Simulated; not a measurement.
AlAsO4 (I-4)

Computed with DFT r2SCAN, scalar-relativistic, plane waves, PAW.

Cutoff 500 eV; k points 6×6×6 on the computed 6-atom cell (Γ-centred); Gaussian smearing, width 0.02 eV; no spin polarisation.

The structure is relaxed at this level of theory with its symmetry kept. Whether it is the stable form of this composition wasn't checked.

```cif
data_structure
_symmetry_space_group_name_H-M 'I-4'
_symmetry_Int_Tables_number 82
_cell_length_a 5.0855
_cell_length_b 5.0855
_cell_length_c 7.5565
_cell_angle_alpha 90.000
_cell_angle_beta 90.000
_cell_angle_gamma 90.000
_cell_volume 195.43
loop_
_atom_site_label
_atom_site_type_symbol
_atom_site_symmetry_multiplicity
_atom_site_Wyckoff_symbol
_atom_site_fract_x
_atom_site_fract_y
_atom_site_fract_z
_atom_site_occupancy
Al1 Al 2 a 0.00000 0.00000 0.00000 1
As1 As 2 d 0.50000 0.00000 0.25000 1
O1 O 8 g 0.25868 0.12711 0.12598 1
```

| Item | Value |
| --- | --- |
| Space group | I-4 (No. 82) |
| Volume per atom | 16.29 Å³ |
| Formation energy from the elements' standard states (uncorrected) | -2.161 eV/atom |
| Generalised Kohn–Sham band gap | 5.37 eV, direct at Γ |
| Löwdin character of the top 1 eV of the valence band | O 2p 96 % |
| Löwdin character of the lowest 1 eV of the conduction band | As 4s 25 %, Al 3s 21 %, O 2p 20 %, O 2s 18 %, Al 3p 9 %, unprojected 5 % |
| Electron masses at the edge by Cartesian direction of the standard setting (m_e; degenerate bands sorted by energy; no spin-orbit coupling) | x: 0.57; y: 0.57; z: 0.53 |
| Hole masses at the edge by Cartesian direction of the standard setting (m_e; degenerate bands sorted by energy; no spin-orbit coupling) | x: over 30, 8.9; y: over 30, 8.9; z: 7.6, 7.6 |
| Bulk modulus | 22.1 GPa |
| Its pressure derivative | 2.1 |
| Bader charges (e) | Al (1 in the cell) 2.59, As (1 in the cell) 2.96, O (4 in the cell) -1.39 |

Cost: 8 runs of about 12 core-minutes in all, on Arm Neoverse V2 (shared hosts).